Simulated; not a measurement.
PtRh under changes of volume

One of the cells (14.557 Å³/atom); the others are scaled copies at fixed shape and fractional positions:

```xyz
2
Lattice="1.3703 0.7911 4.4762 -1.3703 0.7911 4.4762 0.0000 -1.5822 4.4762" Properties=species:S:1:pos:R:3 pbc="T T T"
Pt    0.0000    0.0000    0.0000
Rh    0.0000    0.0000    6.7144
```

The cell comes from a database or a generator and needn't be the stable form of this composition.

| Quantity | Value |
| --- | --- |
| Program | unnamed code |
| Functional | PBE0 |
| Potentials or basis | built-in PAW |
| Cutoff | 420 eV (not typed: the program's choice for these potentials) |
| k mesh | 6 × 6 × 6 |
| Occupations | fermi-dirac, width 0.05 eV |
| Spin | no spin polarisation |

| volume (Å³/atom) | energy over the lowest point (meV/atom) | pressure (GPa) |
| --- | --- | --- |
| 13.684 | 24.88 | 13.9 |
| 13.975 | ? | ? |
| 14.266 | 0.00 | 0.4 |
| 14.557 | 4.52 | -5.2 |
| 14.848 | 18.59 | -10.1 |
| 15.140 | 40.97 | -14.4 |
| 15.431 | 69.13 | -18.0 |

**Question.** What does the run at 13.975 Å³/atom give?

**Answer.** Energy over the lowest point 6.29 meV/atom; pressure 6.7 GPa.

Worked out: A Birch-Murnaghan fit of order 3 (a polynomial in V^(-2/3)) to the other rows has its minimum at 14.28 Å³/atom with B0 = V·E''(V) = 293 GPa and B' = 7.0 at fixed shape and positions, which overstates the stiffness. It gives 5.97 meV/atom at 13.975 Å³/atom, against the run's 6.29, and -dE/dV = 6.7 GPa, against 6.7.

Energies are extrapolated to zero smearing.

Caveats: all runs use coarse meshes; the PAW data sets come from PBE, with cores solved anew for the run's functional, which leaves a small shift of forces and pressure; the thresholds are loose for stress.

Time and hardware: 7 timed runs behind this (PBE0 single point; inputs of 2 atoms) took 52 to 69 s of wall time each (median 61 s), on 2 threads of Intel Xeon at 2.7 GHz. Launch command: `dft run input.yaml --threads 2 --pin off --max-ram 5632MiB --backend cpu --events-out ev --progress --plain --runs-dir out`. The hosts were shared, so the times are rough. The program was a development build.
